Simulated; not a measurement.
The calculation used an electronic-structure code, DFT PBEsol, scalar-relativistic, plane waves, PAW. Settings: cutoff 420 eV, Γ-centred meshes no coarser than 0.19 Å⁻¹ for metals and 0.3 Å⁻¹ for insulators (2π included), Gaussian smearing.

These are static lattice energies at zero pressure. Only the structures computed here compete, so a lower one can exist. For metals, differences of a few meV/atom aren't resolved. Spin–orbit coupling is left out. No run is spin-polarised.

21 distinct structures were compared, and only named types are asked about.

**Question.** Which is lower for Hg, the simple hexagonal or the beta-tin structure, and by how much?

**Answer.** The simple hexagonal structure, by 11 meV/atom. It takes 24.5 Å³/atom against 24.9.

**Question.** Which is lower for Hg, the samarium (9R) or the simple hexagonal structure, and by how much?

**Answer.** The simple hexagonal structure, by 19 meV/atom. It takes 24.5 Å³/atom against 23.9.

**Question.** Which is lower for Hg, the bcc or the simple hexagonal structure, and by how much?

**Answer.** The simple hexagonal structure, by 17 meV/atom. It takes 24.5 Å³/atom against 23.9.

Cost: 28 of the runs behind this (PBEsol cell relaxation) took 5.8 s to 21 min of wall time each (median 34 s), on 1 to 4 threads of AMD EPYC 7R43 (Zen 3), where recorded. Some hosts were shared, and the program was a development build.
